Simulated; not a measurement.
ZrH$_{2}$: other elements on the same sites

These are results of DFT PBE, scalar-relativistic, plane waves, PAW, not measurements. Settings: 420 eV cutoff, 16×16×16 k-mesh, Gaussian smearing of 0.10 eV, no spin polarisation.

Reference structure (relaxed):

```xyz
3
Lattice="0.0000 2.4040 2.4040 2.4040 0.0000 2.4040 2.4040 2.4040 0.0000" Properties=species:S:1:pos:R:3 pbc="T T T"
Zr    0.0000    0.0000    0.0000
H     3.6061    3.6061    3.6061
H     1.2020    1.2020    1.2020
```

Each substitution replaces an element on all its sites; cell and atoms are then relaxed within the symmetry of the start. The crystals needn't be the stable forms of their compositions. Lengths are those of the primitive cell. Mesh and smearing follow each crystal's size and gap, and all runs are without spin polarisation.

(1) Give the relaxed structure after Zr→Nb.

## Answers

(1)
```xyz
3
Lattice="0.0000 2.2799 2.2799 2.2799 0.0000 2.2799 2.2799 2.2799 0.0000" Properties=species:S:1:pos:R:3 pbc="T T T"
Nb    0.0000    0.0000    0.0000
H     3.4199    3.4199    3.4199
H     1.1400    1.1400    1.1400
```
It takes space group Fm-3m (No. 225, cubic). The conventional cell has a = 4.560 Å, b = 4.560 Å, c = 4.560 Å, α = 90.00°, β = 90.00°, γ = 90.00°. Nb (site symmetry m-3m) is surrounded by 8 H at 1.97 Å. H (site symmetry -43m) has 4 Nb at 1.97 Å as nearest neighbours.

Of two of the runs behind this (PBE cell relaxation; inputs of 3 atoms), the shorter needed 11 s of wall time and the longer 18 s, on one thread (processor not recorded). The program was a development build.
